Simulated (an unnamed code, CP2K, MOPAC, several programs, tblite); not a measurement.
Energy against volume for CuI (started from an entry of an open crystallographic database), at fixed shape and fractional coordinates, computed by several methods (PBE and r2SCAN, where shown, with plane waves in the unnamed code); the cell shown is that of r2SCAN. With free coordinates or axes held, a curve is too stiff, and on another method's shape its minimum isn't the method's own volume. The symmetry is P6_3mc (No. 186, hexagonal); conventional cell a = 4.247 Å, c = 7.000 Å, 27.33 Å³ an atom. Cu is surrounded by 4 I at 2.61 Å; I is surrounded by 4 Cu at 2.61 Å. (Simulation; spin polarisation is off.) Energies count from each curve's lowest point; fits are third-order Birch-Murnaghan.

```cif
data_structure
_symmetry_space_group_name_H-M 'P6_3mc'
_symmetry_Int_Tables_number 186
_cell_length_a 4.2470
_cell_length_b 4.2470
_cell_length_c 6.9997
_cell_angle_alpha 90.000
_cell_angle_beta 90.000
_cell_angle_gamma 120.000
_cell_volume 109.34
loop_
_atom_site_label
_atom_site_type_symbol
_atom_site_symmetry_multiplicity
_atom_site_Wyckoff_symbol
_atom_site_fract_x
_atom_site_fract_y
_atom_site_fract_z
_atom_site_occupancy
Cu1 Cu 2 b 0.33333 0.66667 0.00641 1
I1 I 2 b 0.33333 0.66667 0.37859 1
```

light PBE (260 eV, its own mesh), on the shape of the cell shown:
```
V (Å³/atom)  E (meV/atom)
     25.147         56.15
     26.241         28.76
     27.334          6.61
     28.427          1.06
     29.521          0.00
     30.614         19.09
```
The points scatter about a smooth fit, as a low cutoff and a light mesh can make them, so no fit is quoted.

Q: GFN2-xTB (tblite), on the shape of the cell shown, as a cluster of 72 atoms at the zone centre, gives

| V (Å³/atom) | E (meV/atom) |
| --- | --- |
| 24.054 | 87.39 |
| 25.694 | 23.33 |
| 27.334 | 0.00 |
| 28.974 | 6.30 |
| 30.614 | 33.41 |

What equilibrium volume and bulk modulus follow?

A: V₀ = 27.74 Å³ an atom and B₀ = 44 GPa.

Q: PBE/DZVP (CP2K), on the shape of the cell shown, gives
```csv
V (Å³/atom),E (meV/atom)
24.054,151.47
25.694,60.74
27.334,14.66
28.974,0.00
30.614,7.63
```
What equilibrium volume and bulk modulus follow?

A: V₀ = 29.14 Å³ an atom and B₀ = 37 GPa.

PBE/SZV (CP2K), on the shape of the cell shown:
```tsv
V (Å³/atom)	E (meV/atom)
24.054	347.20
25.694	194.13
27.334	94.17
28.974	32.86
30.614	0.00
```
The lowest point is an end point, so the minimum isn't bracketed.

PM7 (MOPAC), on the shape of the cell shown, as a cluster of 72 atoms at the zone centre:
```tsv
V (Å³/atom)	E (meV/atom)
24.054	392.76
25.694	197.53
27.334	82.56
28.974	22.11
30.614	0.00
```
The lowest point is an end point, so the minimum isn't bracketed.

Wall time of the runs: PBE single point in the unnamed code (6 runs, 4 atoms), 0.94 to 1.3 s each on 2 threads. They ran on Intel Xeon 6975P-C (Granite Rapids). Each time covers all that its run computed. The hosts were shared, and the unnamed code was a development build.
